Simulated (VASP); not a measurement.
Crystal: TiIN.

```
CELL_PARAMETERS angstrom
3.51500 0.00000 0.00000
0.00000 3.94100 0.00000
0.00000 0.00000 8.95500
ATOMIC_POSITIONS crystal
I 0.00000 0.00000 0.68500
I 0.50000 0.50000 0.31500
Ti 0.50000 0.00000 0.92000
Ti 0.00000 0.50000 0.08000
N 0.00000 0.00000 0.03000
N 0.50000 0.50000 0.97000
```

```yaml
Program: VASP 6.6.1
Task: relaxation of cell and atoms
Functional: PBEsol
Potentials_or_basis: VASP PAW PBE potentials, release 64 (I, Ti_sv, N)
Cutoff: 600 eV
k_mesh: 6 × 5 × 3
Occupations: fermi-dirac, width 0.05 eV
Spin: no spin polarisation
```

At the start: pressure 0.3 GPa; volume 20.68 Å³/atom.

Problem. How do energy, volume and symmetry change on relaxing?

Solution. Over 12 steps the energy falls by 14.2 meV/atom and the volume is 20.69 Å³/atom (+0.1 %); space group Pmmn (No. 59, to 0.05 Å).

The path:
```
step  energy change (eV)  largest force (eV/Å)  pressure (GPa)  volume (Å³)
   1              0.0000                0.8814            0.25       124.05
   2             -0.0579                0.1755            0.21       124.60
   3             -0.0664                0.1647            0.11       124.46
   4             -0.0733                0.1677           -0.12       124.74
   5             -0.0772                0.1655           -0.46       125.14
   6             -0.0816                0.1359           -0.01       124.48
   7             -0.0827                0.1137            0.35       123.99
   8             -0.0851                0.0098           -0.11       124.26
   9             -0.0851                0.0096           -0.08       124.24
  10             -0.0851                0.0091           -0.09       124.25
  11             -0.0851                0.0089            0.02       124.09
  12             -0.0852                0.0049            0.01       124.13
```

Final structure:
```xyz
6
Lattice="3.4875 0.0000 0.0000 0.0000 3.9452 0.0000 0.0000 0.0000 9.0218" Properties=species:S:1:pos:R:3 pbc="T T T"
I     0.0000    0.0000    6.1609
I     1.7437    1.9726    2.8609
Ti    1.7437    0.0000    8.3554
Ti    0.0000    1.9726    0.6664
N     0.0000    0.0000    0.3384
N     1.7437    1.9726    8.6834
```

Caveat: the PAW data sets were made with another functional, which shifts forces and pressure a little; this functional lacks dispersion, which binds the layers, so the pressure and a relaxed spacing across them are unreliable.

The PBEsol cell relaxation behind this (6 atoms in its input) needed 6.9 min (wall time) on one MPI rank of Intel Xeon Platinum 8488C (Sapphire Rapids). Launch command: `mpirun -np 1 vasp_std > vasp.out`. The host was shared with other jobs.
